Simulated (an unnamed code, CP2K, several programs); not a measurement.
Energy against volume for BaO2 (I4/mmm) from a database of computed structures, at fixed shape and fractional coordinates, computed by several methods (PBE and r2SCAN, where shown, with plane waves in the unnamed code); the cell shown is that of r2SCAN. With free coordinates or axes held, a curve is too stiff, and on another method's shape its minimum isn't the method's own volume. The symmetry is I4/mmm (No. 139, tetragonal); a = 3.810 Å, c = 6.856 Å in the conventional setting, 16.59 Å³ an atom. Ba has 10 O at 2.69–2.79 Å; O has 1 O at 1.48 Å and 5 Ba at 2.69–2.79 Å. Calculated for a static, non-magnetic cell. Energies count from each curve's lowest point; fits are third-order Birch-Murnaghan.

```cif
data_structure
_symmetry_space_group_name_H-M 'I4/mmm'
_symmetry_Int_Tables_number 139
_cell_length_a 3.8104
_cell_length_b 3.8104
_cell_length_c 6.8562
_cell_angle_alpha 90.000
_cell_angle_beta 90.000
_cell_angle_gamma 90.000
_cell_volume 99.55
loop_
_atom_site_label
_atom_site_type_symbol
_atom_site_symmetry_multiplicity
_atom_site_Wyckoff_symbol
_atom_site_fract_x
_atom_site_fract_y
_atom_site_fract_z
_atom_site_occupancy
Ba1 Ba 2 a 0.00000 0.00000 0.00000 1
O1 O 4 e 0.00000 0.00000 0.39205 1
```

PBE/DZVP (CP2K), on the shape of the cell shown:

| V (Å³/atom) | E (meV/atom) |
| --- | --- |
| 14.600 | 166.72 |
| 15.596 | 64.93 |
| 16.591 | 13.97 |
| 17.587 | 0.00 |
| 18.582 | 12.83 |

V₀ = 17.56 Å³ an atom and B₀ = 76 GPa.

Problem. PBE, on the shape of its own relaxed cell, gives

| V (Å³/atom) | E (meV/atom) |
| --- | --- |
| 15.957 | 16.75 |
| 16.466 | 3.95 |
| 16.975 | 0.00 |
| 17.484 | 3.57 |
| 17.994 | 13.51 |

What equilibrium volume and bulk modulus follow?

Solution. V₀ = 16.97 Å³ an atom and B₀ = 79 GPa.

Problem. r2SCAN, on the shape of its own relaxed cell, gives
```tsv
V (Å³/atom)	E (meV/atom)
15.596	18.55
16.093	4.39
16.591	0.00
17.089	3.88
17.587	14.76
```
What equilibrium volume and bulk modulus follow?

Solution. V₀ = 16.59 Å³ an atom and B₀ = 88 GPa.

light PBE (260 eV, its own mesh), on the shape of the cell shown:
```
V (Å³/atom)  E (meV/atom)
     15.264         74.10
     15.927         31.91
     16.591         18.67
     17.255          7.60
     17.918          0.00
     18.582         36.99
```
The points scatter about a smooth fit, as a low cutoff and a light mesh can make them, so no fit is quoted.

PBE/SZV (CP2K), on the shape of the cell shown:

| V (Å³/atom) | E (meV/atom) |
| --- | --- |
| 14.600 | 628.24 |
| 15.596 | 374.77 |
| 16.591 | 197.61 |
| 17.587 | 77.51 |
| 18.582 | 0.00 |

The lowest point is an end point, so the minimum isn't bracketed.

Wall time of the runs with 3 atoms in the input, where recorded: PBE single point in the unnamed code (11 runs), 0.47 to 1.9 s each; r2SCAN single point in the unnamed code (5 runs), 4.1 to 5.8 s each. They ran on 2 threads of Arm Neoverse V1. Each time covers all that its run computed. The hosts were shared, and the unnamed code was a development build.
